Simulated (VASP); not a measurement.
Li3BrO, 5 atoms in the cell. The structure is cubic, space group Pm-3m (No. 221). Conventional cell: a = 4.109 Å, b = 4.109 Å, c = 4.109 Å, α = 90.00°, β = 90.00°, γ = 90.00°. Li (site symmetry 4/mmm) is surrounded by 2 O at 2.05 Å. Around Br (site symmetry m-3m) lie 12 Li at 2.91 Å. O (site symmetry m-3m) is surrounded by 6 Li at 2.05 Å. 

```yaml
Program: VASP 6.6.1
Task: single point
Functional: PBE
Potentials_or_basis: VASP PAW PBE potentials, release 64 (Li_sv, Br, O)
Cutoff: 520 eV
k_mesh: 4 × 4 × 4
Occupations: fermi-dirac, width 0.05 eV
Spin: no spin polarisation
Dipole_correction: no
Further_INCAR_settings: ALGO = Normal; EDIFF = 1e-07; NBANDS = 19
```

Potentials or basis: VASP PAW PBE potentials, release 64 (Li_sv, Br, O).

Launch:

```sh
$ cat potpaw_PBE.64/Li_sv/POTCAR potpaw_PBE.64/Br/POTCAR potpaw_PBE.64/O/POTCAR > POTCAR
$ mpirun -np 1 vasp_std > vasp.out
```

Hardware: 1 thread of Intel(R) Xeon(R) Platinum 8259CL CPU @ 2.50GHz (Skylake/Cascade Lake), with other jobs on the host.

How long does it take, and how much memory?

It took 12 s on 1 thread of Intel(R) Xeon(R) Platinum 8259CL CPU @ 2.50GHz (Skylake/Cascade Lake), with other jobs on the host, peak memory 0.18 GiB. Counts: scf iterations 15, k points 10.
